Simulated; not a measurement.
## CaZn₂P₂O₈: 17O NMR of the central transition

Cell: a Materials Project structure (computed, not necessarily an observed phase), atoms as given.

```cif
data_CaZn2P2O8
_symmetry_space_group_name_H-M 'P-1'
_symmetry_Int_Tables_number 2
_cell_length_a 5.0426
_cell_length_b 8.5375
_cell_length_c 9.0880
_cell_angle_alpha 113.476
_cell_angle_beta 102.211
_cell_angle_gamma 94.096
loop_
_atom_site_label
_atom_site_type_symbol
_atom_site_symmetry_multiplicity
_atom_site_Wyckoff_symbol
_atom_site_fract_x
_atom_site_fract_y
_atom_site_fract_z
Ca Ca 2 i 0.7751 0.2675 0.9475
Zn3 Zn 2 i 0.6174 0.3899 0.5887
Zn5 Zn 2 i 0.8425 0.0833 0.2881
P7 P 2 i 0.8903 0.7192 0.3025
P9 P 2 i 0.3205 0.2087 0.1824
O11 O 2 i 0.0398 0.4389 0.8323
O13 O 2 i 0.4418 0.0522 0.1996
O15 O 2 i 0.0611 0.7275 0.4744
O17 O 2 i 0.9963 0.1176 0.7154
O19 O 2 i 0.4327 0.3672 0.3584
O21 O 2 i 0.6080 0.7433 0.9502
O23 O 2 i 0.4210 0.2883 0.7048
O25 O 2 i 0.9994 0.8294 0.8519
```

One atom of each set is listed.

Level of theory: DFT, r2SCAN, plane waves and PAW, scalar-relativistic, 500 eV cutoff, Γ-centred 4×3×3 k-points, Fermi–Dirac smearing 0.02 eV.

17O has I = 5/2 and Q = -25.58 mb (Pyykkö 2018); at 9.4 T its Larmor frequency is ν₀ = 54.3 MHz. Only the quadrupole interaction is simulated: positions count from each site's isotropic chemical shift, and J coupling is left out, as are shift anisotropy and dipolar coupling, which fast spinning averages.

Problem. What does the 17O spectrum (fast magic-angle spinning) show for each site?

Solution. 

```
site                                                     first shell  C_Q (MHz)     η  P_Q (MHz)  δ_QIS (ppm)  breadth (kHz)
 O11         1 P at 1.54 Å; also 2 Ca at 2.46–2.56 Å, 1 Zn at 2.60 Å      -5.22  0.18       5.25        -56.2           6.85
 O13  1 P at 1.56 Å, 1 Zn at 1.97 Å, angle 118°; also 1 Ca at 2.55 Å      -5.76  0.69       6.19        -78.2           9.76
 O15                              1 P at 1.59 Å, 2 Zn at 2.03–2.04 Å      -5.40  0.88       6.05        -74.7           9.08
 O17  1 P at 1.55 Å, 1 Zn at 1.94 Å, angle 131°; also 1 Ca at 2.53 Å      -6.01  0.48       6.23        -79.0           9.96
 O19         1 P at 1.58 Å, 2 Zn at 1.98–2.03 Å; also 1 Zn at 3.25 Å      -5.44  0.93       6.18        -77.7           9.36
 O21         1 P at 1.52 Å; also 2 Ca at 2.33–3.07 Å, 1 Zn at 3.18 Å      -5.31  0.16       5.33        -57.9           7.04
 O23  1 P at 1.55 Å, 1 Zn at 1.97 Å, angle 125°; also 1 Ca at 2.60 Å      -5.93  0.56       6.23        -79.0           9.95
 O25  1 P at 1.56 Å, 1 Zn at 1.98 Å, angle 119°; also 1 Ca at 2.40 Å      -5.46  0.70       5.88        -70.5           8.79
```

δ_QIS = −(ν_Q²/30ν₀²)[I(I+1) − 3/4](1 + η²/3) × 10⁶ ppm with ν_Q = 3|C_Q|/[2I(2I−1)]; it falls as 1/B₀² in ppm, and the breadth as 1/B₀ in kHz.

At O13, O17, O23 and O25 V_zz points along the shorter of its two bonds, to P (within 12°) in each case. At O11 and O21 V_zz points along its bond to P (within 3°) in each case.

At this cell the r2SCAN pressure is -5 GPa, so with r2SCAN the cell would shrink if it were relaxed. The entry's cell may itself be off. The largest force is 0.5 eV/Å, so the atoms aren't at the calculated equilibrium and relaxing them would move these values.

The run behind this (26 atoms in its input) took 3.3 min (wall time) on one thread of Arm Neoverse V2. The command was `dft run input.yaml --threads 1 --pin off --max-ram 2560MiB --backend cpu --events-out ev --progress --plain --runs-dir out`. The host was shared with other jobs. The program was a development build.
